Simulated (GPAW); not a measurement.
Crystal: WO3.

```
W O
1.0
     3.80620    0.00000    0.00000
     0.00000    3.80620    0.00000
     0.00000    0.00000    3.80620
W O
1 3
Direct
  0.00000 0.00000 0.00000
  0.50000 0.00000 0.00000
  0.00000 0.50000 0.00000
  0.00000 0.00000 0.50000
```

The cell comes from a database or a generator and needn't be the stable form of this composition.

Base run:

| Item | Value |
| --- | --- |
| Program | GPAW 26.7.0 |
| Functional | PBE |
| Potentials or basis | GPAW PAW data sets (gpaw-data 1.2.1) |
| Cutoff | 600 eV |
| Basis | pw |
| k mesh | 6 × 6 × 6 |
| Occupations | fermi-dirac, width 0.001 eV |
| Spin | no spin polarisation |
| Hubbard terms | W d U = 2.0 eV |

Its results: band gap on the k mesh 0.80 eV, indirect (least direct gap 1.87 eV); electronic dielectric tensor (diagonal) 7.10.

Task: The run is repeated on the same cell with these changes: hubbard terms from W d U = 2.0 eV to none. What comes out?

Result: Band gap on the k mesh 0.61 eV, indirect (least direct gap 1.64 eV); electronic dielectric tensor (diagonal) 7.81.

The U term pushes filled and empty states of the shell apart.

Caveats: the long-wavelength limit can be off by several per cent where d states take part; spin-orbit coupling is left out, which moves the levels of the heavy elements; an odd mesh through Γ misses points on the zone boundary, where band edges often lie; response on these states lacks terms of the Hamiltonian (some runs); the gap is small at this level, which inflates the dielectric constant (some runs).

Cost: of two timed runs behind this (inputs of 4 atoms), the shorter needed 1.9 min of wall time and the longer 2 min, on one thread of Intel Xeon Platinum 8581C (Emerald Rapids). The hosts were shared with other jobs, which can slow a run.
